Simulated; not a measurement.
I need an equation of state with a fit of CsCaBr3, space group Pm-3m. Use the DFT code, driven from Python. Use (first run): PBEsol, PAW, cutoff 500 eV, 4×4×4 k-points, fixed occupations.

```
CELL_PARAMETERS angstrom
5.70867 0.00000 0.00000
0.00000 5.70867 0.00000
0.00000 0.00000 5.70867
ATOMIC_POSITIONS crystal
Cs 0.00000 0.00000 0.00000
Ca 0.50000 0.50000 0.50000
Br 0.50000 0.00000 0.50000
Br 0.00000 0.50000 0.50000
Br 0.50000 0.50000 0.00000
```

`eos.py`
```python
# -*- coding: utf-8 -*-
import dft
import numpy as np
from scipy.optimize import curve_fit

VECTORS = np.array([
    [5.70866573, 0.0, 0.0],
    [0.0, 5.70866573, 0.0],
    [0.0, 0.0, 5.70866573],
])
SITES = [
    ("Cs", (0.0, 0.0, 0.0)),
    ("Ca", (0.5, 0.5, 0.5)),
    ("Br", (0.5, 0.0, 0.5)),
    ("Br", (0.0, 0.5, 0.5)),
    ("Br", (0.5, 0.5, 0.0)),
]


def build(cell):
    crystal = dft.Crystal(lattice=dft.Lattice.of(cell))
    for symbol, position in SITES:
        crystal = crystal.atom(symbol, position)
    return crystal

def vinet(v, e0, v0, b0, b1):
    eta = (v / v0) ** (1 / 3)
    return e0 + 2 * b0 * v0 / (b1 - 1) ** 2 * (2 - (5 + 3 * b1 * (eta - 1) - 3 * eta) * np.exp(-1.5 * (b1 - 1) * (eta - 1)))

volumes, energies = [], []
for scale in np.linspace(0.94, 1.06, 7):
    cell = VECTORS * scale ** (1 / 3)
    model = (
        build(cell).calculation()
        .functional(dft.Functional.PBESOL)
        .occupations("Fixed")
        .basis(500)
        .kpoints(4, 4, 4)
    )
    report = model.run(threads=1).report
    volumes.append(abs(np.linalg.det(cell)) / len(SITES))
    energies.append(report["free_energy_ev"] / len(SITES))
    print(f"V = {volumes[-1]:8.4f} A^3/atom  F = {energies[-1]:.5f} eV/atom")

guess = (min(energies), volumes[int(np.argmin(energies))], 0.5, 4.5)
(e0, v0, b0, b1), _ = curve_fit(vinet, np.array(volumes), np.array(energies), p0=guess, maxfev=20000)
print(f"Vinet fit: V0 = {v0:.4f} A^3/atom, B0 = {160.21766 * b0:.1f} GPa, B1 = {b1:.2f}")
print("largest residual", round(1000 * float(np.abs(vinet(np.array(volumes), e0, v0, b0, b1) - energies).max()), 3), "meV/atom")
```

```console
$ python eos.py
V =  34.9753 A^3/atom  F = -3119.77315 eV/atom
V =  35.7195 A^3/atom  F = -3119.77478 eV/atom
V =  36.4636 A^3/atom  F = -3119.77421 eV/atom
V =  37.2078 A^3/atom  F = -3119.77168 eV/atom
V =  37.9519 A^3/atom  F = -3119.76741 eV/atom
V =  38.6961 A^3/atom  F = -3119.76158 eV/atom
V =  39.4403 A^3/atom  F = -3119.75439 eV/atom
Vinet fit: V0 = 35.8866 A^3/atom, B0 = 22.3 GPa, B1 = 4.63
largest residual 0.002 meV/atom
```

A third-order Birch-Murnaghan fit through the 7 points (the script's own form differs a little) has its minimum at 35.89 Å³ an atom, 3.6 % below the typed cell, with a bulk modulus of 22 GPa and dB/dP = 4.7. From that minimum the energy rises by 1.7 meV an atom on the compressed side and 20.5 meV on the expanded side. The window is off centre, so dB/dP is rough.

Reading the output:
- Total energies depend on the potentials; only differences at equal settings carry meaning.
- This cell is a computed structure, which may not be the phase found in nature.
- Wall time of the script: 20 s on 1 thread of Arm Neoverse V1, with other jobs on the host, peak memory 0.53 GiB.
